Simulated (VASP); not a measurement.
Eu2O3, 5 atoms in the cell. Symmetry: P-3m1, No. 164, trigonal system. Conventional cell: a = 3.788 Å, b = 3.788 Å, c = 5.821 Å, α = 90.00°, β = 90.00°, γ = 120.00°. Around Eu (site symmetry 3m) lie 7 O at 2.27 to 2.60 Å. O (site symmetry 3m) is surrounded by 4 Eu at 2.27 to 2.38 Å. Around O (site symmetry -3m) lie 6 Eu at 2.60 Å and 6 O at 2.98 Å. Measurements of this composition are mostly on another form, of space group No. 206.

- Program: VASP 6.6.1
- Task: single point
- Functional: PBE
- Potentials or basis: VASP PAW PBE potentials, release 64 (Eu, O)
- Cutoff: 520 eV
- k mesh: 8 × 8 × 5
- Occupations: gaussian, width 0.011 eV
- Spin: collinear spin, ferromagnetic start
- Starting moments: [7.0, 7.0, 0.0, 0.0, 0.0] μB
- Further INCAR settings: ALGO = Normal; EDIFF = 1e-07; NBANDS = 38

Potentials or basis: VASP PAW PBE potentials, release 64 (Eu, O).

Run with:

```sh
$ cat potpaw_PBE.64/Eu/POTCAR potpaw_PBE.64/O/POTCAR > POTCAR
$ mpirun -np 1 vasp_std > vasp.out
```

Hardware: 1 thread of AMD EPYC 9R45 (Zen 5), on a shared host.

How long does it take, and how much memory?

It took 10 min on 1 thread of AMD EPYC 9R45 (Zen 5), on a shared host, peak memory 0.32 GiB. Counts: scf iterations 52, k points 40.
